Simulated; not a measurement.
# Settings compared: K2OsCl6

Launch command:

```bash
dft run input.yaml --threads 1 --pin off --max-ram 2560MiB --backend cpu --events-out ev --progress --plain --runs-dir out
```

input.yaml:

```yaml
crystal:
  lattice:
    - [0.0, 4.89547, 4.89547]
    - [4.89547, 0.0, 4.89547]
    - [4.89547, 4.89547, 0.0]
  atoms:
    - { symbol: K, position: [0.25, 0.25, 0.25] }
    - { symbol: K, position: [0.75, 0.75, 0.75] }
    - { symbol: Os, position: [0.0, 0.0, 0.0] }
    - { symbol: Cl, position: [0.757, 0.243, 0.243] }
    - { symbol: Cl, position: [0.243, 0.757, 0.243] }
    - { symbol: Cl, position: [0.243, 0.757, 0.757] }
    - { symbol: Cl, position: [0.757, 0.243, 0.757] }
    - { symbol: Cl, position: [0.243, 0.243, 0.757] }
    - { symbol: Cl, position: [0.757, 0.757, 0.243] }
  symmetry: { tolerance: 0.0003 }
kpoints:
  mp_grid: { grid: [3, 3, 3], shift: [0, 0, 0] }
magnetization:
  spin_polarized: false
scf:
  occupations: { method: fermi_dirac, width: 0.0269 }
hamiltonian:
  pseudopotentials: { kind: paw }
  xc: pbe
basis:
  ecutwfc: 420
output:
  forces: true
  stress: true
  eigenvalues: true
```

Origin of the cell: a database entry, scaled a little.

Output of this run (shortened):

```
SCF iter   1: F=—  HF=-20947.259147 eV  Δρ=1.34e-3  dr2=5.81e-3
SCF iter   2: F=—  HF=-20947.262752 eV  Δρ=8.84e-4  dr2=5.06e-3  defer=5
SCF iter   3: F=—  HF=-20947.262539 eV  Δρ=8.52e-4  dr2=3.80e-3  defer=1
SCF iter   4: F=—  HF=-20947.262353 eV  Δρ=7.35e-4  dr2=3.01e-3  defer=1
SCF iter   5: F=—  HF=-20947.261960 eV  Δρ=3.89e-4  dr2=4.66e-4  defer=1
SCF iter   6: F=—  HF=-20947.261926 eV  Δρ=1.40e-4  dr2=1.19e-4  defer=1
SCF iter   7: F=—  HF=-20947.261881 eV  Δρ=3.11e-5  dr2=2.91e-6  defer=1
SCF iter   8: F=—  HF=-20947.261709 eV  Δρ=1.31e-5  dr2=3.39e-7  defer=1
SCF iter   9: F=-20947.261709 eV  HF=-20947.261709 eV  Δρ=4.12e-6  dr2=3.07e-8
SCF 1 converged in 9 iterations: F = -20947.261709 eV  dr2 = 3.07e-8
SCF converged after 9 iterations
Free energy (F): -20947.261709 eV
Harris-Foulkes:  -20947.261709 eV  (|F-HF|=1.68e-8)
Internal energy: -20947.223544 eV  (E = F + TS)
E sigma→0 (E₀):  -20947.242626 eV
Entropy (-TS):   -0.038165 eV (-4.241 meV/atom)
Fermi energy:    4.230529 eV
--- Per-component energies (eV) ---
  E_band       = -690.248782
  E_kinetic    = 2032.958627
  E_local      = -5087.777074  (includes V_loc(G=0)·N_el)
  E_nonlocal   = 193.366097
  E_hartree    = 1879.992875
  E_xc         = -1176.772982
  E_vxc        = -1341.766013  (∫ρ·V_xc dr)
  E_paw        = -14530.106611  (= ΣΔE_a)
  E_vpaw       = -247.022386  (= ΣTr[D̂ρ^β])
  E_aug_tail   = 0.000471  (compensation charges beyond the density's cutoff)
  E_ewald      = -4258.884947
  E_smearing   = -0.038165  (= −TS)
  Σ components = -20947.261709   (vs F -20947.261709, Δ=0.00e0)
--- Forces (eV/Å), atoms counted from 1 ---
  atom   1  K     -0.000000    -0.000000    -0.000000
  atom   2  K      0.000000     0.000000    -0.000000
  atom   3  Os     0.000000     0.000000     0.000000
  atom   4  Cl    -0.552578    -0.000000     0.000000
  atom   5  Cl     0.000000    -0.552578     0.000000
  atom   6  Cl     0.552578     0.000000     0.000000
  atom   7  Cl    -0.000000     0.552578     0.000000
  atom   8  Cl     0.000000     0.000000    -0.552578
  atom   9  Cl     0.000000     0.000000     0.552578
  max |Σ_I F_I| component: 8.88e-16 eV/Å
--- Stress (GPa, compression-positive) ---
       -0.991793       0.000000       0.000000
        0.000000      -0.991793      -0.000000
        0.000000      -0.000000      -0.991793
  P = ⅓ Tr σ = -0.9918 GPa (-9.918 kbar)
```

The same input was run again with these changes:

1. `total_charge` default → -1; `scf.eigensolver.kind` default → davidson; `basis.precision` default → f64
2. `basis.ecutwfc` 420 → "700 eV"
3. `hamiltonian.xc` pbe → rpbe
4. `scf.convergence.dr2_threshold` default → 1.0e-09; `scf.initial_density.chi_scale` default → 0.3; `scf.n_extra_bands` default → 2

| run | end | SCF iterations | P (GPa) | max force component (eV/Å) | moment (μB) | ΔE(σ→0) (meV/atom) |
| --- | --- | --- | --- | --- | --- | --- |
| base | converged | 9 | -0.99 | 0.553 | – | 0 |
| 1 | converged | 9 | – | 0.197 | – | – |
| 2 | converged | 9 | -0.99 | 0.553 | – | -0.43 |
| 3 | converged | 9 | 1.08 | 0.475 | – | – |
| 4 | converged | 14 | -0.99 | 0.553 | – | 0.00 |

Energies are compared only where functional, datasets, charge and starting cell are the same.

Caveats of the base run: no moments, though an odd count or open d shells may carry them; no spin-orbit coupling, though heavy elements are present; the k mesh is coarse if the cell is a metal.

Run 1: charged cell with a uniform background, whose pressure depends on convention.
Run 3: forces of this functional can be a tenth off on datasets made under PBE.

Time of the base run: 2.8 s on 1 thread of Arm Neoverse V2 (shared host), peak memory 0.45 GiB, from the program's own first density.
